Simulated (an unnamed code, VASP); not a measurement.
# Si2Ru in VASP and in the unnamed code

```
CELL_PARAMETERS angstrom
2.82120 0.00000 0.00000
0.00000 2.82120 0.00000
0.00000 0.00000 5.17165
ATOMIC_POSITIONS crystal
Ru 0.00000 0.00000 0.00000
Si 0.50000 0.50000 0.27949
Si 0.50000 0.50000 0.72051
```

Change from the starting cell: volume scaled by 0.94.

Alike in both runs: task single point; functional r2SCAN; k mesh 9 × 9 × 5; occupations fermi-dirac, width 0.05 eV; no spin polarisation.

|  | VASP | unnamed code |
| --- | --- | --- |
| version | VASP 6.6.1 | unnamed code |
| potentials or method | VASP PAW PBE potentials, release 64 (Ru_pv, Si) | unnamed-code PAW |
| plane-wave cutoff (eV) | 520 | 500 |
| valence electrons in the cell | 22 | 24 |

The unnamed code gave:

| Property | Result |
| --- | --- |
| gap on the k mesh at the Fermi level (eV) | none |
| pressure (GPa) | 7.7 |
| largest component of the traceless stress (GPa) | 0.41 |
| rms of the force components (eV/Å) | 0.072 |

Problem. What did VASP give for the same quantities?

Solution. gap on the k mesh at the Fermi level (eV): none; pressure (GPa): 8.2; largest component of the traceless stress (GPa): 0.16; rms of the force components (eV/Å): 0.095.

Atom by atom the forces differ by 0.023 eV/Å (rms over components). A gap of «none» marks a metal or a gap that the smearing closes. The functional is the same, so the differences come from potentials, cutoffs and numerics. The two sets of potentials don't hold the same shells in valence.

Caveats: the PAW data sets were made with another functional, which shifts forces and pressure a little (VASP); the PAW data sets come from PBE, with cores solved anew for the run's functional, which leaves a small shift of forces and pressure (unnamed code).

Cost of the runs:

- unnamed code: 2.9 s of wall time on 1 thread of an Intel Xeon at 2.3 GHz, started by `dft run input.yaml --threads 1 --pin off --max-ram 3584MiB --backend cpu --events-out ev --progress --plain --runs-dir out`.

Each run was timed once on a shared host, so it is rough. A time includes anything else that the run computed. The unnamed code was a development build. These times show the scale of the cost.
